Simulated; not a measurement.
A relaxation computed with an electronic-structure code, from input to last step.

```yaml
crystal:
  lattice:
    - [-3.5224961025, 3.5224961025, 0.0]
    - [0.0, 3.5224961025, -3.5224961025]
    - [-3.5224961025, 0.0, -3.5224961025]
  atoms:
    - { symbol: Al, position: [0.0, 0.0, 0.0] }
    - { symbol: Al, position: [0.5, 0.5, 0.5] }
    - { symbol: Ni, position: [0.0, 0.5, 0.0], spin: 0.28 }
    - { symbol: Ni, position: [0.5, 0.0, 0.5], spin: 0.28 }
    - { symbol: Co, position: [0.0, 0.0, 0.5], spin: 1.45 }
    - { symbol: Co, position: [0.5, 0.5, 0.0], spin: 1.45 }
    - { symbol: Ni, position: [0.5, 0.0, 0.0], spin: 0.28 }
    - { symbol: Ni, position: [0.0, 0.5, 0.5], spin: 0.28 }
basis:
  ecutwfc: 420
kpoints:
  mp_grid: { grid: [10, 10, 10] }
hamiltonian:
  xc: pbesol
scf:
  occupations: { method: gaussian, width: 0.1 }
output:
  forces: true
  stress: true
  eigenvalues: true
  populations: true
magnetization:
  spin_polarized: true
relax:
  adjacent_minimum: "off"
  f_tol: 0.015
  max_steps: 60
  cell: { stress_tol: 0.15 }
```

```bash
dft run input.yaml --threads 1 --pin off --max-ram 2560MiB --backend cpu --events-out ev --progress --plain --runs-dir out
```

Method: DFT PBEsol, scalar-relativistic, plane waves, PAW.

Of 4 frames 3 are shown, positions in Å and forces in eV/Å; the SCF threshold varies from step to step. Steps run on the plane waves of an earlier cell, with a Pulay correction in the pressure. The basis is chosen afresh for the last frame, the zero of the energies, and at times for earlier ones too; energy and pressure step there, also at an unchanged geometry.

```xyz
8
Lattice="-3.5225 3.5225 0.0000 0.0000 3.5225 -3.5225 -3.5225 0.0000 -3.5225" Properties=species:S:1:pos:R:3:forces:R:3 pbc="T T T" step=1 free_energy_over_end_meV_per_atom=0.10 pressure_GPa=-0.01
Al    0.0000    0.0000    0.0000    0.0000    0.0000    0.0000
Al   -3.5225    3.5225   -3.5225    0.0000    0.0000    0.0000
Ni    0.0000    1.7612   -1.7612    0.0000    0.0000    0.0000
Ni   -3.5225    1.7612   -1.7612    0.0000    0.0000    0.0000
Co   -1.7612    0.0000   -1.7612    0.0000    0.0000    0.0000
Co   -1.7612    3.5225   -1.7612    0.0000    0.0000    0.0000
Ni   -1.7612    1.7612    0.0000    0.0000    0.0000    0.0000
Ni   -1.7612    1.7612   -3.5225    0.0000    0.0000    0.0000
8
Lattice="-3.5205 3.5264 0.0000 0.0000 3.5264 -3.5205 -3.5205 0.0000 -3.5205" Properties=species:S:1:pos:R:3:forces:R:3 pbc="T T T" step=2 free_energy_over_end_meV_per_atom=0.05 pressure_GPa=-0.01
Al    0.0000    0.0000    0.0000    0.0000    0.0000    0.0000
Al   -3.5205    3.5264   -3.5205    0.0000    0.0000    0.0000
Ni    0.0000    1.7632   -1.7603    0.0000    0.0000    0.0000
Ni   -3.5205    1.7632   -1.7603    0.0000    0.0000    0.0000
Co   -1.7603    0.0000   -1.7603    0.0000    0.0000    0.0000
Co   -1.7603    3.5264   -1.7603    0.0000    0.0000    0.0000
Ni   -1.7603    1.7632    0.0000    0.0000    0.0000    0.0000
Ni   -1.7603    1.7632   -3.5205    0.0000    0.0000    0.0000
8
Lattice="-3.5146 3.5371 0.0000 0.0000 3.5371 -3.5146 -3.5146 0.0000 -3.5146" Properties=species:S:1:pos:R:3:forces:R:3 pbc="T T T" step=4 free_energy_over_end_meV_per_atom=0.00 pressure_GPa=0.04
Al    0.0000    0.0000    0.0000    0.0000    0.0000    0.0000
Al   -3.5146    3.5371   -3.5146    0.0000    0.0000    0.0000
Ni    0.0000    1.7685   -1.7573    0.0000    0.0000    0.0000
Ni   -3.5146    1.7685   -1.7573    0.0000    0.0000    0.0000
Co   -1.7573    0.0000   -1.7573    0.0000    0.0000    0.0000
Co   -1.7573    3.5371   -1.7573    0.0000    0.0000    0.0000
Ni   -1.7573    1.7685    0.0000    0.0000    0.0000    0.0000
Ni   -1.7573    1.7685   -3.5146    0.0000    0.0000    0.0000
```

It took 8.5 min on 1 thread of Intel(R) Xeon(R) Platinum 8259CL CPU @ 2.50GHz (Skylake/Cascade Lake), with other jobs on the host, peak memory 1.1 GiB.